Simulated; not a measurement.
**CrCuSe2 under changes of volume**

One of the cells (18.890 Å³/atom); the others are scaled copies at fixed shape and fractional positions:

```xyz
4
Lattice="1.8380 1.0612 6.4567 -1.8380 1.0612 6.4567 0.0000 -2.1223 6.4567" Properties=species:S:1:pos:R:3 pbc="T T T"
Se    0.0000    0.0000    5.0556
Se    0.0000    0.0000   14.3144
Cu    0.0000    0.0000   16.5807
Cr    0.0000    0.0000    0.0000
```

* Program: an electronic-structure code
* Functional: PBEsol
* Potentials or basis: built-in PAW
* Cutoff: 420 eV (not typed: the program's choice for these potentials)
* k mesh: 9 × 9 × 9
* Occupations: fermi-dirac, width 0.05 eV
* Spin: collinear spin, ferromagnetic start
* Starting moments: [0.0, 0.0, 0.6, 3.0] μB

```csv
volume (Å³/atom),energy over the lowest point (meV/atom),pressure (GPa),moment (μB per cell),largest force (eV/Å)
17.757,4.49,2.9,2.97,0.775
18.134,0.00,0.8,2.99,0.788
18.512,0.19,-1.0,3.00,0.798
18.890,?,?,?,?
19.268,12.79,-4.2,3.00,0.814
19.646,24.34,-5.5,3.00,0.820
20.023,38.87,-6.7,3.00,0.824
```

Question: What does the run at 18.890 Å³/atom give?

Answer: Energy over the lowest point 4.60 meV/atom; pressure -2.7 GPa; moment 3.00 μB per cell; largest force 0.807 eV/Å.

Worked out: A Birch-Murnaghan fit of order 3 (a polynomial in V^(-2/3)) to the other rows has its minimum at 18.30 Å³/atom with B0 = V·E''(V) = 92 GPa and B' = 4.4 at fixed shape and positions, which overstates the stiffness. It gives 4.61 meV/atom at 18.890 Å³/atom, against the run's 4.60, and -dE/dV = -2.7 GPa, against -2.7. A parabola through the other rows of the moment, of slope 0.0104 μB per Å³/atom there, gives 3.00 μB, against the run's 3.00.

Energies are extrapolated to zero smearing.

Caveats: only a ferromagnetic start was run, and an antiferromagnetic order may lie lower in energy; the PAW data sets come from PBE, with cores solved anew for the run's functional, which leaves a small shift of forces and pressure.

Timing: 7 timed runs behind this (PBEsol single point; inputs of 4 atoms) took 46 to 63 s of wall time each (median 56 s), on 2 threads of Arm Neoverse V1. Launch command: `dft run input.yaml --threads 2 --pin off --max-ram 5632MiB --backend cpu --events-out ev --progress --plain --runs-dir out`. The hosts were shared, so the times are rough. The program was a development build.
